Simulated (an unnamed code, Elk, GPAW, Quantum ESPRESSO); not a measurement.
**Sb: programs and potentials compared**

```
Sb
1.0
     0.00000    2.37124    2.37124
     2.37124    0.00000    2.37124
     2.37124    2.37124    0.00000
Sb
1
Direct
  0.00000 0.00000 0.00000
```

This isn't the form of Sb at room conditions, which is rhombohedral.

Alike in all runs: task equation of state; functional LDA; k mesh 10 × 10 × 10; occupations fermi-dirac, width 0.05 eV; no spin polarisation; no spin-orbit coupling. LDA stands for any of its common fits.

| program and potentials | plane-wave cutoff (eV) | notes | equilibrium volume (Å³/atom) | bulk modulus (GPa) |
| --- | --- | --- | --- | --- |
| GPAW, the program's PAW data sets (release 1.2.1) made for this functional | 600 | - | 25.56 | 65.3 |
| unnamed code, all-electron LAPW, scalar-relativistic | - | - | 25.70 | 65.4 |
| Quantum ESPRESSO, GBRV 1.5 LDA | 612 | - | 25.76 | 66.1 |
| Elk, all-electron APW+lo, large basis | - | - | 25.71 | 66.1 |

The equilibrium volume spans 25.56 (GPAW, the program's PAW data sets (release 1.2.1) made for this functional) to 25.76 Å³/atom (Quantum ESPRESSO, GBRV 1.5 LDA), with all-electron results at 25.70 to 25.71. The bulk modulus spans 65.3 (GPAW, the program's PAW data sets (release 1.2.1) made for this functional) to 66.1 GPa (Quantum ESPRESSO, GBRV 1.5 LDA), with all-electron results at 65.4 to 66.1.

Differences between rows come from potentials, basis sets and numerical settings, since the functional is the same but for its coding. Runs on potential files found faulty are left out.

Wall times: LDA equation of state in the unnamed code, 23 s on one thread. The times give a sense of scale. The hosts were shared, and the unnamed code was a development build. Quantum ESPRESSO was version 7.5.
